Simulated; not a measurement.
Geometry optimisation: input, command and trajectory.

```yaml
crystal:
  lattice:
    - [2.945, 0.0, 0.0]
    - [0.0, 2.945, 0.0]
    - [0.0, 0.0, 2.945]
  atoms:
    - { symbol: Zn, position: [0.5, 0.5, 0.5] }
    - { symbol: Cu, position: [0.0, 0.0, 0.0] }
basis:
  ecutwfc: 420
kpoints:
  mp_grid: { grid: [14, 14, 14] }
hamiltonian:
  xc: pbesol
scf:
  occupations: { method: gaussian, width: 0.1 }
output:
  forces: true
  stress: true
  eigenvalues: true
relax:
  adjacent_minimum: "off"
  f_tol: 0.005
  max_steps: 80
  cell: { stress_tol: 0.05 }
```

```bash
dft run input.yaml --threads 1 --pin off --max-ram 2560MiB --backend cpu --events-out ev --progress --plain --runs-dir out
```

Computed with DFT PBEsol, scalar-relativistic, plane waves, PAW.

Of 5 frames 5 are shown, positions in Å and forces in eV/Å; the SCF threshold varies from step to step. Steps run on the plane waves of an earlier cell, with a Pulay correction in the pressure. The basis is chosen afresh for the last frame, the zero of the energies, and at times for earlier ones too; energy and pressure step there, also at an unchanged geometry.

```xyz
2
Lattice="2.9450 0.0000 0.0000 0.0000 2.9450 0.0000 0.0000 0.0000 2.9450" Properties=species:S:1:pos:R:3:forces:R:3 pbc="T T T" step=1 free_energy_over_end_meV_per_atom=7.32 pressure_GPa=-4.75
Zn    1.4725    1.4725    1.4725    0.0000    0.0000    0.0000
Cu    0.0000    0.0000    0.0000    0.0000    0.0000    0.0000
2
Lattice="2.9225 0.0000 0.0000 0.0000 2.9225 0.0000 0.0000 0.0000 2.9225" Properties=species:S:1:pos:R:3:forces:R:3 pbc="T T T" step=2 free_energy_over_end_meV_per_atom=0.91 pressure_GPa=-1.98
Zn    1.4612    1.4612    1.4612    0.0000    0.0000    0.0000
Cu    0.0000    0.0000    0.0000    0.0000    0.0000    0.0000
2
Lattice="2.9067 0.0000 0.0000 0.0000 2.9067 0.0000 0.0000 0.0000 2.9067" Properties=species:S:1:pos:R:3:forces:R:3 pbc="T T T" step=3 free_energy_over_end_meV_per_atom=-0.41 pressure_GPa=0.17
Zn    1.4534    1.4534    1.4534    0.0000    0.0000    0.0000
Cu    0.0000    0.0000    0.0000    0.0000    0.0000    0.0000
2
Lattice="2.9079 0.0000 0.0000 0.0000 2.9079 0.0000 0.0000 0.0000 2.9079" Properties=species:S:1:pos:R:3:forces:R:3 pbc="T T T" step=4 free_energy_over_end_meV_per_atom=-0.40 pressure_GPa=0.00
Zn    1.4539    1.4539    1.4539    0.0000    0.0000    0.0000
Cu    0.0000    0.0000    0.0000    0.0000    0.0000    0.0000
2
Lattice="2.9079 0.0000 0.0000 0.0000 2.9079 0.0000 0.0000 0.0000 2.9079" Properties=species:S:1:pos:R:3:forces:R:3 pbc="T T T" step=5 free_energy_over_end_meV_per_atom=0.00 pressure_GPa=0.02
Zn    1.4539    1.4539    1.4539    0.0000    0.0000    0.0000
Cu    0.0000    0.0000    0.0000    0.0000    0.0000    0.0000
```

It took 39 s on 1 thread of Intel(R) Xeon(R) Processor @ 2.50GHz (Skylake/Cascade Lake), on a shared host, peak memory 0.39 GiB.